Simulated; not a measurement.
**W on a Ta site in TaN**

A defect calculation: W on a Ta site in TaN, supercell of 18 sites.

Computed with an electronic-structure code (DFT PBE, scalar-relativistic, plane waves, PAW, unless a step's input says otherwise).

3 further runs of the same task are left out: 3 set aside as unsound or not needed.

## 1. Starting point

It takes space group P6/mmm (No. 191, hexagonal). The conventional cell has a = 5.264 Å, b = 5.264 Å, c = 2.922 Å, α = 90.00°, β = 90.00°, γ = 120.00°. Around Ta (site symmetry 6/mmm) lie 6 N at 2.63 Å and 2 Ta at 2.92 Å. Around Ta (site symmetry -6m2) lie 6 N at 2.11 Å. N (site symmetry mmm) has 6 Ta at 2.11 to 2.63 Å in its first shell of neighbours.

Structure file:

```cif
data_structure
_symmetry_space_group_name_H-M 'P 1'
_symmetry_Int_Tables_number 1
_cell_length_a 5.2636
_cell_length_b 5.2636
_cell_length_c 2.9218
_cell_angle_alpha 90.000
_cell_angle_beta 90.000
_cell_angle_gamma 120.000
_cell_volume 70.10
loop_
_atom_site_label
_atom_site_type_symbol
_atom_site_fract_x
_atom_site_fract_y
_atom_site_fract_z
_atom_site_occupancy
Ta1 Ta 0.00000 0.00000 0.00000 1
Ta2 Ta 0.33333 0.66667 0.50000 1
Ta3 Ta 0.66667 0.33333 0.50000 1
N1 N 0.50000 0.00000 0.00000 1
N2 N 0.50000 0.50000 0.00000 1
N3 N 0.00000 0.50000 0.00000 1
```

It is the result of an earlier relaxation at this level (volume 11.68 Å³/atom; gap on the mesh: none (metal)).

The perfect supercell (rows 1 0 1; 0 1 1; -1 -1 1 in vectors of this cell) comes from an earlier run at this level (18 atoms, E(σ→0) -92859.2461 eV, gap none (metal)).

## 2. Making the defect

The atom at (0.000, 0.000, 0.000) of the supercell is replaced. The other atoms start on their ideal sites. Its neighbours are 6 N at 2.63 Å, 2 Ta at 2.92 Å.

## 3. Relaxing the defect

input.yaml reads:

```yaml
crystal:
  lattice:
    - [5.2635610254, 0.0, 2.9218011649]
    - [-2.6317805127, 4.5583775624, 2.9218011649]
    - [-2.6317805127, -4.5583775624, 2.9218011649]
  atoms:
    - { symbol: W, position: [0.0, 1.0, 1.0] }
    - { symbol: Ta, position: [0.3333333333, 0.3333333333, 0.3333333333] }
    - { symbol: Ta, position: [0.6666666667, 0.6666666667, 0.6666666667] }
    - { symbol: Ta, position: [0.1666666667, 0.5, 0.8333333333] }
    - { symbol: Ta, position: [0.5, 0.8333333333, 0.1666666667] }
    - { symbol: Ta, position: [0.8333333333, 0.1666666667, 0.5] }
    - { symbol: Ta, position: [0.5, 0.1666666667, 0.8333333333] }
    - { symbol: Ta, position: [0.8333333333, 0.5, 0.1666666667] }
    - { symbol: Ta, position: [0.1666666667, 0.8333333333, 0.5] }
    - { symbol: "N", position: [0.3333333333, 0.8333333333, 0.8333333333] }
    - { symbol: "N", position: [0.6666666667, 0.1666666667, 0.1666666667] }
    - { symbol: "N", position: [0.0, 0.5, 0.5] }
    - { symbol: "N", position: [0.1666666667, 0.1666666667, 0.6666666667] }
    - { symbol: "N", position: [0.5, 0.5, 0.0] }
    - { symbol: "N", position: [0.8333333333, 0.8333333333, 0.3333333333] }
    - { symbol: "N", position: [0.8333333333, 0.3333333333, 0.8333333333] }
    - { symbol: "N", position: [0.1666666667, 0.6666666667, 0.1666666667] }
    - { symbol: "N", position: [0.5, 0.0, 0.5] }
basis:
  ecutwfc: 420
  xc_grid: 2
kpoints:
  mp_grid: { grid: [5, 5, 5], shift: [0.0, 0.0, 0.0] }
hamiltonian:
  xc: pbe
scf:
  occupations: { method: gaussian, width: 0.1 }
output:
  forces: true
  stress: false
  eigenvalues: true
  write_density: true
  write_potential: true
  elf: true
  volumetric_format: npy
relax:
  adjacent_minimum: "off"
  f_tol: 0.025
  max_steps: 45
```

Started as:

```console
$ dft run input.yaml --threads 4 --pin off --max-ram 10240MiB --backend cpu --events-out ev --progress --plain --runs-dir out
```

The log of the run, cut to the lines that bear on the results:

```text
Warning: RAYON_NUM_THREADS=4 ignored (pool sized by the plan → 4); use --threads N
[...]
Pseudopotentials: kind: paw
Pseudopotential: W, paw, valence charge 14, recommended cutoff 420 eV (normal), W.paw
Pseudopotential: Ta, paw, valence charge 13, recommended cutoff 420 eV (normal), Ta.paw
Pseudopotential: N, paw, valence charge 5, recommended cutoff 420 eV (normal), N.paw
Functional definition: PBE
[...]
Crystal: 18 atoms, lattice volume = 210.311 Å³
Basis set: ecut = 420 eV, 4095 PW (Γ), exchange–correlation on 90×90×90 points (8 copies of the dense FFT grid, shifted against one another)
Bands: 100, of which v1, the nominal top of the filled ones, is band 82 counted from 1 (81 counted from 0)
Symmetry: 12 space group operations
Space group: R-3m (ITA 166), of the structure as read, at distance tolerance 5.9e-5 Å
k-points: 19 of 125
[...]
SCF iter   1: F=—  HF=-93310.042101 eV  |F-HF|=—  |Δ(HF+E_count)|=         —  Δρ=9.03e-3  dr2=2.73e-1  ethr=1.77e-3  ⟨swp⟩=5.8  Hψ=7214  notcnv=0
[...]
relax step   1: F+E_penalty+E_count = -93309.99320270 eV  Δ(F+E_penalty+E_count) = +0.000e0 eV  max|allowed force component| = 1.953e-1 eV/Å  Δτ_max = 0.0000 Å  (6 SCF iters, dr2 threshold 1.56e-5 eV, accepted)
[...]
relax step   4: F+E_penalty+E_count = -93310.03064106 eV  Δ(F+E_penalty+E_count) = -3.130e-3 eV  max|allowed force component| = 4.597e-2 eV/Å  Δτ_max = 0.0251 Å  (6 SCF iters, dr2 threshold 1.94e-6 eV, accepted)
[...]
relax step   5: F+E_penalty+E_count = -93310.03085228 eV  Δ(F+E_penalty+E_count) = -2.112e-4 eV  max|allowed force component| = 2.101e-2 eV/Å  Δτ_max = 0.0052 Å  (6 SCF iters, dr2 threshold 6.84e-7 eV, accepted)
[...]
SCF iter   1: F=—  HF=-93310.030867 eV  |F-HF|=—  |Δ(HF+E_count)|=         —  Δρ=1.74e-6  dr2=8.35e-9  ethr=5.14e-12  ⟨swp⟩=1.0  Hψ=4522  notcnv=0
[...]
```

## 4. The output, continued: W on a Ta site (a), charge +0, atoms relaxed at the host's cell

The log, continued:

```text
SCF iter   2: F=-93310.030852 eV  HF=-93310.030852 eV  |F-HF|=2.02e-9  |Δ(HF+E_count)|=   1.51e-5  Δρ=1.14e-6  dr2=4.08e-9  ethr=5.13e-12  ⟨swp⟩=2.7  Hψ=3216  notcnv=0
iter 3 did not close the SCF: its close was put off for the readings that it lacked (scf_convergence_deferred on its scf_iter line)
SCF iter   3: F=-93310.030852 eV  HF=-93310.030852 eV  |F-HF|=1.31e-10  |Δ(HF+E_count)|=  7.71e-10  Δρ=4.66e-7  dr2=3.29e-10  ethr=2.50e-12  ⟨swp⟩=2.0  Hψ=2373  notcnv=0
iter 4 did not close the SCF: its close was put off for the readings that it lacked (scf_convergence_deferred on its scf_iter line)
SCF iter   4: F=-93310.030852 eV  HF=-93310.030852 eV  |F-HF|=5.82e-11  |Δ(HF+E_count)|=  5.82e-11  Δρ=2.20e-7  dr2=3.97e-11  ethr=1.00e-12  ⟨swp⟩=1.0  Hψ=1688  notcnv=0
iter 5 did not close the SCF: its close was put off for the readings that it lacked (scf_convergence_deferred on its scf_iter line)
SCF iter   5: F=-93310.030852 eV  HF=-93310.030852 eV  |F-HF|=2.91e-11  |Δ(HF+E_count)|=  8.73e-11  Δρ=4.07e-8  dr2=6.05e-12  ethr=1.00e-12  ⟨swp⟩=1.0  Hψ=1688  notcnv=0
SCF iter   6: F=-93310.030852 eV  HF=-93310.030852 eV  |F-HF|=0.00e0  |Δ(HF+E_count)|=  2.91e-11  Δρ=2.15e-8  dr2=3.26e-13  ethr=1.00e-12  ⟨swp⟩=4.4  Hψ=7354  notcnv=0
SCF 6 converged in 6 iterations: F = -93310.030852 eV  dr2 = 3.26e-13
relax step   6: F+E_penalty+E_count = -93310.03085228 eV  Δ(F+E_penalty+E_count) = -2.445e-9 eV  max|allowed force component| = 2.104e-2 eV/Å  Δτ_max = 0.0000 Å  (6 SCF iters, accepted)
SCF converged after 6 iterations
Free energy (F): -93310.030852 eV
Harris-Foulkes:  -93310.030852 eV  (|F-HF|=0.00e0)
Internal energy: -93310.003016 eV  (E = F + TS)
E sigma→0 (E₀):  -93310.016934 eV
Entropy (-TS):   -0.027837 eV (-1.546 meV/atom)
Fermi energy:    19.023812 eV
--- Per-component energies (eV) ---
  E_band       = -769.359194
  E_kinetic    = 4560.383004
  E_local      = -6528.034729  (includes V_loc(G=0)·N_el)
  E_nonlocal   = 526.291862
  E_hartree    = 2219.008427
  E_xc         = -2558.161016
  E_vxc        = -2562.922706  (∫ρ·V_xc dr)
  E_paw        = -76881.943096  (= ΣΔE_a)
  E_vpaw       = -1203.095736  (= ΣTr[D̂ρ^β])
  E_aug_tail   = 0.002251  (compensation charges beyond the density's cutoff)
  E_ewald      = -14647.549720
  E_smearing   = -0.027837  (= −TS)
  E_closure    = -0.000000  (closes the sum)
  Σ components = -93310.030852   (vs F -93310.030852, Δ=0.00e0)
--- Forces (eV/Å), atoms counted from 1 ---
  atom   1  W     -0.00000000     0.00000000     0.00000000
  atom   2  Ta     0.00000000     0.00000000     0.01344595
  atom   3  Ta    -0.00000000     0.00000000    -0.01344595
  atom   4  Ta     0.01822228     0.01052064     0.00000000
  atom   5  Ta     0.00000000    -0.02104128    -0.00000000
  atom   6  Ta    -0.01822228     0.01052064     0.00000000
  atom   7  Ta     0.00000000     0.02104128     0.00000000
  atom   8  Ta    -0.01822228    -0.01052064    -0.00000000
  atom   9  Ta     0.01822228    -0.01052064     0.00000000
  atom  10  N      0.00085075     0.00000000    -0.00530379
  atom  11  N     -0.00085075     0.00000000     0.00530379
  atom  12  N      0.00000000     0.00000000     0.00000000
  atom  13  N      0.00042537     0.00073677     0.00530379
  atom  14  N     -0.00000000     0.00000000    -0.00000000
  atom  15  N     -0.00042537    -0.00073677    -0.00530379
  atom  16  N     -0.00042537     0.00073677    -0.00530379
  atom  17  N      0.00042537    -0.00073677     0.00530379
  atom  18  N     -0.00000000     0.00000000    -0.00000000
  max |Σ_I F_I| component: 6.94e-18 eV/Å
--- Band table (eV; the first three rows and the last of 19) ---
  k-point 0: bands = ["-55.7002", "-50.4339", "-50.3948", "-50.3821", "-50.3821", "-50.3818", "-50.3818", "-50.0096", "-49.9984", "-20.0167", "-20.0167", "-19.6539", "-17.2970", "-17.2970", "-17.2841", "-17.2841", "-17.2735", "-17.2735", "-17.2143", "-17.1975", "-16.9871", "-16.9871", "-16.9857", "-16.9857", "-16.8985", "-16.8985", "-16.7595", "-16.7487", "-16.7079", "-16.5918", "-16.5734", "-16.5734", "-16.5712", "-16.5712", "-16.2249", "-15.9883", "0.7251", "2.8794", "2.9046", "2.9046", "2.9905", "2.9905", "3.1261", "3.7717", "3.7717", "8.8886", "10.9580", "10.9580", "11.0918", "11.0918", "11.3678", "11.4523", "11.9119", "11.9119", "12.6747", "12.6747", "12.7720", "12.7720", "12.7993", "12.9553", "12.9553", "13.2704", "13.3352", "13.3466", "13.4768", "14.3758", "14.3758", "14.4481", "14.4481", "15.7614", "15.8916", "15.8916", "16.4694", "16.6970", "17.1247", "17.1247", "17.1876", "17.4465", "17.5521", "17.5521", "17.5782", "17.5782", "19.6320", "19.6847", "19.6847", "20.3060", "20.3060", "20.8693", "20.8693", "20.9740", "20.9740", "21.0166", "21.0791", "21.3149", "21.4773", "21.6689", "21.6689", "21.6929", "21.6929", "21.6992"]
  k-point 1: bands = ["-55.7002", "-50.4309", "-50.3955", "-50.3941", "-50.3854", "-50.3792", "-50.3713", "-50.0097", "-49.9984", "-20.0169", "-20.0164", "-19.6540", "-17.4322", "-17.3877", "-17.2769", "-17.2627", "-17.2335", "-17.1788", "-17.1525", "-17.1178", "-17.0590", "-17.0126", "-16.9538", "-16.9160", "-16.8952", "-16.8849", "-16.7794", "-16.7449", "-16.7413", "-16.6312", "-16.5813", "-16.5762", "-16.5752", "-16.5688", "-16.2191", "-15.9946", "0.8935", "2.5695", "2.8296", "2.8603", "3.0400", "3.1417", "3.2589", "3.6007", "3.7394", "9.2281", "10.8867", "10.8948", "11.0435", "11.0665", "11.5813", "11.6875", "11.9581", "11.9583", "12.1277", "12.4474", "12.6967", "12.9046", "12.9118", "12.9134", "12.9636", "13.1838", "13.3117", "13.3794", "13.5998", "14.1792", "14.3662", "14.6722", "15.1561", "15.1562", "15.6376", "15.6834", "15.8359", "16.4800", "17.1123", "17.1684", "17.1916", "17.3832", "17.7674", "17.7907", "18.0854", "18.3861", "19.7359", "19.7751", "19.9494", "19.9567", "20.1253", "20.4237", "20.4905", "20.7616", "20.8612", "20.8756", "21.0614", "21.3589", "21.5214", "21.5547", "21.5786", "21.6812", "21.7718", "21.7820"]
  k-point 2: bands = ["-55.7002", "-50.4224", "-50.4099", "-50.3921", "-50.3890", "-50.3776", "-50.3655", "-50.0098", "-49.9983", "-20.0173", "-20.0160", "-19.6541", "-17.5103", "-17.4390", "-17.2723", "-17.2564", "-17.2245", "-17.1565", "-17.1554", "-17.0358", "-16.9974", "-16.9185", "-16.9110", "-16.8967", "-16.8722", "-16.8522", "-16.8477", "-16.8143", "-16.7471", "-16.7355", "-16.5931", "-16.5825", "-16.5790", "-16.5665", "-16.2091", "-16.0053", "1.3536", "1.9791", "2.8242", "2.9598", "2.9656", "3.2520", "3.2977", "3.4695", "3.6403", "10.0223", "10.6976", "10.7819", "10.9261", "11.2544", "11.3874", "11.7456", "11.8692", "12.0329", "12.3002", "12.3412", "12.4093", "12.6812", "12.8038", "12.9999", "13.0573", "13.2117", "13.4045", "13.4635", "13.9611", "14.0125", "14.6037", "14.6169", "14.7239", "15.1063", "15.1151", "15.5423", "15.8949", "16.0410", "16.8114", "16.9529", "17.4254", "17.8908", "18.1375", "18.2447", "18.3412", "19.1520", "19.4204", "19.4397", "19.5911", "19.7952", "20.0621", "20.1114", "20.3031", "20.6646", "20.7812", "21.0634", "21.3266", "21.4784", "21.5090", "21.6218", "21.7035", "21.8415", "21.9236", "22.1903"]
  k-point 18: bands = ["-55.7002", "-50.4123", "-50.4034", "-50.4021", "-50.3954", "-50.3895", "-50.3536", "-50.0099", "-49.9984", "-20.0163", "-20.0163", "-19.6535", "-17.5613", "-17.3775", "-17.2931", "-17.2613", "-17.1366", "-17.1351", "-17.1219", "-17.1009", "-17.0081", "-17.0080", "-16.9518", "-16.9320", "-16.8204", "-16.8156", "-16.7961", "-16.7803", "-16.7753", "-16.7605", "-16.5879", "-16.5829", "-16.5783", "-16.5772", "-16.2148", "-16.0054", "1.9672", "2.3283", "2.5644", "2.6340", "2.8349", "2.8510", "3.2956", "3.4212", "3.6482", "10.1775", "10.6101", "10.7150", "11.0300", "11.0751", "11.1397", "11.3679", "11.7712", "12.2103", "12.4330", "12.5041", "12.5542", "12.6575", "12.9434", "13.1658", "13.2074", "13.2195", "13.3502", "13.4828", "13.6209", "13.7843", "13.9347", "14.5718", "15.1005", "15.2161", "15.2235", "15.7771", "15.8768", "16.2575", "16.6673", "16.9114", "18.1346", "18.2274", "18.2846", "18.3902", "19.4082", "19.4268", "19.7462", "19.8248", "19.8961", "20.0366", "20.1832", "20.4087", "20.4588", "20.7040", "20.7673", "21.0419", "21.0756", "21.1109", "21.2226", "21.3814", "21.3984", "21.5891", "21.7068", "21.8140"]
--- Relaxed structure (6 steps of the walk, 6 accepted, 0 SCFs on fresh bases) ---
  F+E_penalty+E_count = -93310.03085228 eV   max|allowed force component| = 2.104e-2 eV/Å
  atoms:
    - { symbol: W, position: [0.0, 0.9999999999999999, 0.9999999999999999] }
    - { symbol: Ta, position: [0.327638515189747, 0.32763851518974696, 0.32763851518974696] }
    - { symbol: Ta, position: [0.6723614848102529, 0.6723614848102529, 0.6723614848102529] }
    - { symbol: Ta, position: [0.16691235236290808, 0.49999999999999994, 0.8330876476370919] }
    - { symbol: Ta, position: [0.5, 0.8330876476370919, 0.16691235236290802] }
    - { symbol: Ta, position: [0.8330876476370919, 0.16691235236290808, 0.49999999999999994] }
    - { symbol: Ta, position: [0.5, 0.16691235236290802, 0.8330876476370919] }
    - { symbol: Ta, position: [0.8330876476370919, 0.49999999999999994, 0.16691235236290808] }
    - { symbol: Ta, position: [0.16691235236290808, 0.8330876476370919, 0.49999999999999994] }
    - { symbol: N, position: [0.3429482602425469, 0.8292819687878838, 0.8292819687878838] }
    - { symbol: N, position: [0.6570517397574529, 0.170718031212116, 0.170718031212116] }
    - { symbol: N, position: [0.0, 0.49999999999999994, 0.49999999999999994] }
    - { symbol: N, position: [0.17071803121211596, 0.17071803121211598, 0.6570517397574531] }
    - { symbol: N, position: [0.49999999999999994, 0.49999999999999994, 0.0] }
    - { symbol: N, position: [0.829281968787884, 0.8292819687878841, 0.34294826024254677] }
    - { symbol: N, position: [0.829281968787884, 0.34294826024254677, 0.8292819687878841] }
    - { symbol: N, position: [0.17071803121211598, 0.6570517397574531, 0.17071803121211596] }
    - { symbol: N, position: [0.49999999999999994, 0.0, 0.49999999999999994] }
```

Run time: 28 s. Hardware: 4 threads of AMD EPYC 9B14 (Zen 4), shared host; peak memory 1 GiB.

Step by step:

```csv
step,energy from step 1 (eV/cell),largest force component (eV/Å)
1,0.0000,0.1953
2,-0.0190,0.1363
3,-0.0343,0.0775
4,-0.0374,0.0460
5,-0.0376,0.0210
6,-0.0376,0.0210
```

Step 1 is the start. Step 6 solves the same geometry again.

The largest move, 0.07 Å, is shared by several atoms, N10 among them.

For the maps the cell is shifted so that the defect's site lies at its middle.

Density in a lattice plane of the grid's cell (edges 6.02 and 6.02 Å, at 0.516 of the third edge), which holds W and N.

Ten even steps from '0' (0.17 e/Å³) to '9' (5.23 e/Å³):
```
543100001000000000000024
211000000000000000000011
000000000000000000000000
000000000000000000000000
000000000000000000000000
011000000000000000000000
000000000001232100000000
000000000025887310000000
000000000159999510000000
000000000279889510000000
000000000259996200000000
000000000024542000000000
000000000000100000000001
000000000000000000000000
000000000000000000000000
000000000000000000000000
111000000000000000000000
442100000000000011000012
664200000000000001000125
665200000000000000000135
```
Columns run along the first of these edges and rows up along the second, over one cell in 24 and 20 even steps from the bottom left corner. Atoms in the plane (fractional): W at (0.52, 0.52), N at (0.02, 0.02).

ELF in the same plane.

Ten even steps from '0' (0.07) to '9' (0.82):
```
689841011222210000003798
998521112343211111113689
432111123443222344322345
000011112332223555432210
011122101111123455544210
111233110001122234555310
112343210013565323455210
012343210158878632343210
112332211487227841222211
111122212585017731122221
100123322488678520123432
100134542357775200124432
110135653222221000123321
100134555432111110012211
000123455543222221111110
123322345543223443211111
888642222221234432111246
999962001101123321101489
337972001000111111101698
027961011111110011002895
```
Columns run along the first of these edges and rows up along the second, over one cell in 24 and 20 even steps from the bottom left corner. Atoms in the plane (fractional): W at (0.52, 0.52), N at (0.02, 0.02).

Both are smooth fields of the valence electrons: close to the nuclei they are not physical.

The highest ELF values outside the cores: 0.84 in the shell around N, 0.6 Å from N; 0.56 between the atoms, 1.8 Å from W.

## 5. Formation energy and levels

| charge | E(defect cell) - E(host) (eV) | formation energy (eV) | moment over the host's (μB) | largest move (Å) | neighbours |
| --- | --- | --- | --- | --- | --- |
| 0 | -450.771 | 1.80 | 0.00 | 0.07 | 6 N at 2.70 Å, 2 Ta at 2.87 Å |

Atoms are taken from and returned to the elements' standard states: Ta -9932.250 eV, W -10384.825 eV an atom at this level.

## 6. Results

| quantity | value |
| --- | --- |
| formation energy, neutral | 1.80 eV |
| nearest atoms after relaxation, one image of each, neutral | 6 N at 2.70 Å, 2 Ta at 2.87 Å |

**Reading.** Forming the neutral defect takes 1.80 eV with the elements as reservoirs. Spin polarisation was off in the neutral run, so a moment could not show there. A cell of 18 sites leaves finite-size errors of tenths of an eV, or more where the defect fills or empties host bands. A distortion of lower symmetry was not tried. Spin-orbit coupling is left out for Ta, W. The final runs have no spin polarisation, so a magnetic state may lie lower.
